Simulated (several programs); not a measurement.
**Many methods on one cell: TlSbTe2 (R-3m)**

TlSbTe2 (started from an entry of an open crystallographic database), relaxed with r2SCAN in the unnamed code, was computed with several methods. It is trigonal, R-3m (No. 166); conventional cell a = 4.469 Å, c = 23.711 Å, 34.18 Å³ an atom. Tl is surrounded by 6 Te at 3.41 Å; Sb is surrounded by 6 Te at 3.10 Å; Te is surrounded by 3 Sb at 3.10 Å and 3 Tl at 3.41 Å. No spin polarisation and no zero-point or thermal motion.

```yaml
crystal:
  lattice:
    - [2.23452, 1.29010, 7.90355]
    - [-2.23452, 1.29010, 7.90355]
    - [0.00000, -2.58020, 7.90355]
  atoms:
    - { symbol: Tl, position: [0.00000, 0.00000, 0.00000] }
    - { symbol: Sb, position: [0.50000, 0.50000, 0.50000] }
    - { symbol: Te, position: [0.23920, 0.23920, 0.23920] }
    - { symbol: Te, position: [0.76080, 0.76080, 0.76080] }
```

Gaps and times are for a single point on this cell; volume and bulk modulus come from each method's own relaxation or energy curve at fixed shape, which is too stiff where a cell has free coordinates or axes. Times are rough, from shared hosts (Arm Neoverse V1; Intel Xeon Platinum 8488C). A double dagger marks a value from a curve with shape and coordinates held. A star marks a curve whose lowest point is an end point. PM7 (MOPAC), GFN1-xTB (tblite) treat a cluster of cells at its zone centre, which samples few k points: where these miss a band edge, the gap comes out too large for that reason alone. Gaps from k meshes are read at a limited set of points (mesh, symmetry points, PBE's band edges), so each method's own least gap may be somewhat smaller. xTB and the PM methods were fitted mostly to molecules, and can miss a solid's gap by electronvolts. Minimal bases can be far off for gaps. Times of the plane-wave ladder aren't listed, since it ran on unlike processors and cards. Curves at held shape can't give the bulk modulus of a layered or molecular crystal, so none is listed. GLLB-SC's gap includes the derivative discontinuity. d marks a direct gap, i an indirect one (no mark: not told apart), a dash a value that wasn't computed or didn't pass its checks.

```
                              method              kind  gap (eV)  own volume (Å³/atom)  bulk modulus (GPa)  atoms computed  processor time
                              PBEsol         semilocal         –                 32.34                   –               4               –
light PBE (260 eV and a coarse mesh)  light plane-wave    0.17 d                     –                   –               4           3.1 s
              PBE/single zeta (GPAW)       small basis    0.03 d                     –                   –               4               –
                   GFN1-xTB (tblite)     tight binding      1.14               30.19*‡                   –         cluster               –
                                 LDA         semilocal    0.10 d                 31.29                   –               4               –
                                 PBE         semilocal    0.15 d                 34.76                   –               4               –
                         PM7 (MOPAC)    semi-empirical      4.89                     –                   –         cluster               –
                              r2SCAN         semilocal    0.31 d                 34.18                   –               4               –
                      PBE/SZV (CP2K)       small basis      0.01               37.81*‡                   –               4               –
                     PBE/DZVP (CP2K)       small basis    0.10 d                35.29‡                   –               4               –
                             PBE+SOC         semilocal    0.09 d                     –                   –               4               –
                      GLLB-SC (GPAW)   model potential      0.48                     –                   –               4               –
                                PBE0            hybrid    0.90 d                     –                   –               4               –
                               HSE06            hybrid    0.41 d                 33.77                   –               4               –
```

Against HSE06 (0.41 eV) and with closed or daggered gaps left aside, the nearest gap at the points sampled is that of GLLB-SC (GPAW) (+0.07 eV) and the farthest that of PM7 (MOPAC) (+4.48 eV). HSE06 is only a yardstick of convenience, and nearness to it can be luck.

Volumes against r2SCAN's: PBEsol -5.4 %, LDA -8.5 %, PBE +1.7 %, HSE06 -1.2 %.

Runs without a result: GFN2-xTB (tblite) (single point), PM6 (MOPAC) (single point, out of time).

Only the rows marked +SOC include spin-orbit coupling.
